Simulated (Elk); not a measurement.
## Mg K-edge absorption of PrMg

```
Pr Mg
1.0
     3.91847    0.00000    0.00000
     0.00000    3.91847    0.00000
     0.00000    0.00000    3.91847
Pr Mg
1 1
Cartesian
  1.9592 1.9592 1.9592
  0.0000 0.0000 0.0000
```

Atom numbers follow the list: Pr1, Mg2.

The cell is the one relaxed in the Materials Project (mp-1548), not relaxed further here; entries there can be hypothetical.

Where the f shell is localised, expect the real compound to differ from this run without U.

Runs of this kind can end on a higher state of the open shell or of the magnetic order, so this needn't be the ground state of the method.

No spin–orbit coupling, which matters for the heavy atoms here.

Theory: DFT, PBE, all-electron APW+lo, Dirac cores, scalar-relativistic bands (Elk 11.2.3 with local patches).

Numerical set-up: a Γ-centred 7×7×7 k mesh, Fermi–Dirac smearing of 0.272 eV, R·Kmax = 8 on the mean sphere radius, lmax = 10, spin-polarised from start moments Pr1 up, ending with a cell moment of 2.58 μB; Elk's stock basis has no local orbital for empty d or f shells, so empty levels can lie too high; no run of a second program bears this one out, and levels, gaps and moments can depend on Elk's basis and start.

The Mg 1s shell is put among the bands by a local orbital, and Im ε is summed over dipole transitions between independent particles: no core hole and no many-body shifts, Lorentzian width 0.27 eV, then smoothed by a Gaussian of σ = 0.45 eV. The mean is that of the xx, yy and zz components. Energies count from the threshold (the core level to the lowest empty state), 1255 eV on the Kohn–Sham scale; measured edges lie higher. Heights depend on the basis, and the smearing of the occupations adds weight just under the threshold. Peak positions grow less certain, by 1 to 2 eV, past some 12 eV over an onset, and fine ripples come from the finite k mesh.

Intensity scaled to 100 at the maximum of the mean:

```
E − threshold (eV)  mean
              -1.5     5
              -0.8    11
              -0.2    23
               0.4    34
               1.1    42
               1.7    47
               2.3    42
               3.0    31
               3.6    23
               4.2    26
               4.9    41
               5.5    55
               6.1    58
               6.8    63
               7.4    78
               8.1    88
               8.7    89
               9.3    87
              10.0    96
              10.6   100
              11.2    91
              11.9    82
              12.5    81
              13.1    72
              13.8    62
              14.4    55
              15.0    44
              15.7    37
              16.3    40
              16.9    49
              17.6    69
```

Problem. List the distinct peaks of the mean spectrum (prominence of 5 units or more within this range), on the full energy grid.

Solution. 1.7 eV (47), 10.4 eV (100).

Time and hardware: the Elk run behind this (2 atoms in its input) took 99 s of wall time on one thread (processor not recorded).
